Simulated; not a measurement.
## TiRh under pressure: fit and missing row

TiRh, P4/mmm, a = 2.966 Å, c = 3.407 Å. The structure is a COD entry; whether it is the stable form wasn't checked. The program: PBE, PAW, 420 eV, Γ-centred 14×14×12 mesh on 2 atoms, Gaussian smearing 0.10 eV; no spin polarisation. Cell and atoms are relaxed at each pressure, and no other structure is tried, so the rows at high pressure may lie past a change of phase.

| V (Å³/atom) | P (GPa) |
| --- | --- |
| ? | 60.00 |
| 13.274 | 30.00 |
| 13.998 | 15.00 |
| 14.415 | 8.00 |
| 14.760 | 2.95 |
| 14.984 | -0.01 |
| 15.235 | -3.04 |

Question: Take V0 = 14.984 Å³/atom, count pressures from its P0 = -0.01 GPa, fit the third-order Birch–Murnaghan form to the other rows, and predict the missing volume.

Answer: With the Eulerian strain f = ½[(V0/V)^(2/3) − 1] and y = (P − P0)/[3f(1 + 2f)^(5/2)], the form is the line y = B0 + 1.5 B0 (B0′ − 4) f. Rows (f, y): 0.04207, 194.3; 0.02321, 192.5; 0.01307, 191.5; 0.00505, 190.5; -0.00551, 188.5. Means f = 0.01558, y = 191.46; Σ(Δf)² = 0.001322, ΣΔfΔy = 0.1556; the slope is their ratio. y = 189.6 + 117.7 f GPa, so B0 = 189.6 GPa and B0′ = 4 + 2 × (117.7)/(3 × 189.6) = 4.41. P = 60.00 GPa is met at f = 0.07211 (y = 198.09), so V = V0 (1 + 2f)^(−3/2) = 12.242 Å³/atom. The run gave 12.230 Å³/atom, so the fit is 0.012 Å³/atom too high, 0.4 % of the span of the series, against an rms of 0.0009 Å³/atom on the fitted rows. The row lies outside the fitted range. A fourth-order term fitted to the same rows gives P = 59.48 GPa at this row's volume (the line 60.43, the run 60.00), no gain. Also, this row ran on the mesh 16×16×14, its neighbour on 14×14×12, which can shift it a little.

The mesh isn't the same in all rows (14×14×12, 16×16×14).

Run times: 7 of the runs behind this (inputs of 2 atoms) took 29 to 52 s of wall time each (median 31 s), on one thread of Arm Neoverse V2 (where recorded). Among them: PBE cell relaxation, 34 s. Some hosts were shared, and the program was a development build.
